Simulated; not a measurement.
Calculated electrostatic potentials at the O nuclei for KH9O5

Cell: a Materials Project structure (computed, not necessarily an observed phase), taken as it stands.

Space group P2_1/c (No. 14); a = 7.1575, b = 11.2938, c = 7.1721 Å, β = 99.18°.

```
site  Wyckoff  site symmetry       x       y       z
   K       4e              1  0.5684  0.8391  0.6502
  H5       4e              1  0.0341  0.9071  0.3788
  H9       4e              1  0.0927  0.9077  0.6033
 H13       4e              1  0.9219  0.7563  0.9879
 H17       4e              1  0.8626  0.8800  0.0725
 H19       4e              1  0.2379  0.9006  0.8963
 H21       4e              1  0.3367  0.0547  0.7586
 H25       4e              1  0.5430  0.1009  0.8378
 H29       4e              1  0.9833  0.5346  0.3408
 H33       4e              1  0.2375  0.7325  0.4665
 O41       4e              1  0.0930  0.8557  0.4883
 O45       4e              1  0.8195  0.8169  0.9765
 O49       4e              1  0.4603  0.0718  0.7216
 O53       4e              1  0.3235  0.8360  0.9581
 O57       4e              1  0.0842  0.0012  0.7824
```

One atom of each set is listed.

All values are calculated (DFT, PBE, plane waves and PAW, scalar-relativistic, 420 eV cutoff, Γ-centred 3×2×3 k-points, Fermi–Dirac smearing 0.02 eV), not measured.

The potential at a nucleus is that of all electrons and the other nuclei. A higher potential binds the core electrons more strongly, so differences between sites of one element are the initial-state part of core-level shifts.

Q: Rank the O sites by the potential at the nucleus, lowest first, and give each against the lowest.
A. O45: 2 H at 1.00 Å, angle 107°; also 2 K at 2.73–2.93 Å
B. O57: 1 H at 0.98 Å; also 5 H at 1.67–1.94 Å
C. O53: 2 H at 1.00–1.01 Å, angle 105°; also 1 H at 1.77 Å, 2 K at 2.85–3.03 Å
D. O41: 2 H at 1.01 Å, angle 104°; also 2 H at 1.76 Å
E. O49: 2 H at 0.98–1.00 Å, angle 106°; also 3 K at 2.81–3.17 Å

A: B (0.00 V), A (0.56 V), D (0.76 V), C (0.88 V), E (1.01 V).

Run time: the run behind this (60 atoms in its input) took 1.7 min of wall time on one thread of Arm Neoverse V2. Launch command: `dft run input.yaml --threads 1 --pin off --max-ram 2560MiB --backend cpu --events-out ev --progress --plain --runs-dir out`. The host was shared with other jobs. The program was a development build.
